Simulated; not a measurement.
# NaIn, relaxation

Run with:

```bash
dft run input.yaml --threads 2 --pin off --max-ram 3584MiB --backend cpu --events-out ev --progress --plain --runs-dir out
```

The input file (plane waves):

```yaml
crystal:
  lattice:
    - [0.0, 3.680948, 3.680948]
    - [3.680948, 0.0, 3.680948]
    - [3.680948, 3.680948, 0.0]
  atoms:
    - { symbol: In, position: [0.5, 0.5, 0.5] }
    - { symbol: In, position: [0.75, 0.75, 0.75] }
    - { symbol: Na, position: [0.0, 0.0, 0.0] }
    - { symbol: Na, position: [0.25, 0.25, 0.25] }
  symmetry: { tolerance: 0.0003 }
kpoints:
  mp_grid: { grid: [7, 7, 7], shift: [0, 0, 0] }
magnetization:
  noncollinear: true
  spin_orbit: true
scf:
  occupations: { method: fermi_dirac }
  lower_state_search: "off"
hamiltonian:
  pseudopotentials: { kind: paw_fr }
  xc: pbe
basis:
  ecutwfc: 420
  fft_grid_basis: typed
relax:
  max_steps: 60
  cell: { p_target: 0.0 }
  f_tol: 0.03
output:
  forces: true
  stress: true
  eigenvalues: true
  bader: true
  populations: true
  elf: true
  write_potential: true
  volumetric_format: npy
  dos:
    e_range: [-12, 8]
    de: 0.05
    projected: { site_lists: { In: [In], Na: [Na] } }
    method: { smearing: { sigma: 0.1, scheme: gaussian } }
  write_density: true
checkpoint:
  read: saved_state
```

Origin of the cell: a database entry, scaled a little.

The smearing width isn't typed, so it takes its default of 0.1 eV.

The saved state is a converged single point of the same cell.

Steps («new basis» is an SCF on plane waves selected anew at the same cell):

```csv
step,ΔF (meV/atom),max force component (eV/Å),P (GPa),volume (Å³),SCF iterations,step was
1,0.0,0.000,1.10,99.75,6,accepted
2,-3.1,0.000,0.41,102.47,5,accepted
3,-3.6,0.000,0.03,104.14,4,accepted
4,-3.7,0.000,0.03,104.14,7,new basis
```

Before:

Space group Fd-3m (No. 227); the run's cell has a = 5.206 Å, b = 5.206 Å, c = 5.206 Å, α = 60.00°, β = 60.00°, γ = 60.00°. Shortest distances: In–In 3.19 Å, In–Na 3.19 Å, Na–Na 3.19 Å.

After:

Space group Fd-3m (No. 227); the run's cell has a = 5.281 Å, b = 5.281 Å, c = 5.281 Å, α = 60.00°, β = 60.00°, γ = 60.00°. Shortest distances: In–In 3.23 Å, In–Na 3.23 Å, Na–Na 3.23 Å.

```yaml
crystal:
  lattice:
    - [0.00000, 3.73416, 3.73416]
    - [3.73416, 0.00000, 3.73416]
    - [3.73416, 3.73416, 0.00000]
  atoms:
    - { symbol: In, position: [0.50000, 0.50000, 0.50000] }
    - { symbol: In, position: [0.75000, 0.75000, 0.75000] }
    - { symbol: Na, position: [0.00000, 0.00000, 0.00000] }
    - { symbol: Na, position: [0.25000, 0.25000, 0.25000] }
```

- Free energy lowered by: 3.7 meV/atom
- Volume change: 4.40 %
- Final pressure: 0.03 GPa
- Relaxation steps listed: 4
- Gap on the mesh: none (metal)

Caveats: the relaxation held the start's symmetry, so the end may be a saddle point.

The run took 58 s on 2 threads of Arm Neoverse V1, on a shared host, peak memory 0.65 GiB, from a saved density.
